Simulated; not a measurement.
Runs of the program on Cr3GaN. The structure is cubic, space group Pm-3m (No. 221). Conventional cell: a = 3.829 Å, b = 3.829 Å, c = 3.829 Å, α = 90.00°, β = 90.00°, γ = 90.00°. Around Ga (site symmetry m-3m) lie 12 Cr at 2.71 Å. Cr (site symmetry 4/mmm) is surrounded by 2 N at 1.91 Å. N (site symmetry m-3m) has 6 Cr at 1.91 Å as nearest neighbours. The cell comes from a database or a generator and needn't be the stable form of this composition.

```csv
task,spin,k mesh,points for each segment of the path,gap on the mesh (eV),pressure (GPa),moment (μB)
band structure,"non-collinear, ferromagnetic start, SOC",7 × 7 × 7,14,none,-8.1,0.42
single point,"collinear, random start",7 × 7 × 7,-,none,-8.1,0.42
single point,"collinear, antiferromagnetic start",7 × 7 × 7,-,none,-8.1,0.42
single point,"collinear, ferrimagnetic start",7 × 7 × 7,-,none,-8.1,0.42
single point,off,7 × 7 × 7,-,none,-10.0,-
single point,"non-collinear, random start",5 × 5 × 5,-,none,(a),0.00
single point,"collinear, ferromagnetic start",7 × 7 × 7,-,none,-8.1,0.42
```

Alike in all rows: level PBEsol; potentials or basis built-in PAW; cell as given; cutoff (eV) 420; smearing fermi-dirac 0.05 eV.

Task: Fill in the values left out.

Result: (a) -9.2.

Caveats: the PAW data sets come from PBE, with cores solved anew for the run's functional, which leaves a small shift of forces and pressure; the starting moments weren't kept (some runs); the thresholds are loose for stress (some runs).

A k mesh can miss the band edges, and rows without SOC leave out spin-orbit coupling on Ga.

A gap of «none» marks a metal or a gap under the smearing width.

Wall-clock times with 5 atoms in the input: PBEsol single point (6 runs), 0.72 to 40 s each on 2 threads of AMD EPYC 9R45 (Zen 5); PBEsol band structure with spin-orbit coupling, 6.3 min on 2 threads of Arm Neoverse V2. Launch command: `dft run input.yaml --threads 2 --pin off --max-ram 5632MiB --backend cpu --events-out ev --progress --plain --runs-dir out`. This isn't a like-for-like benchmark. The hosts were shared, and the program was a development build.
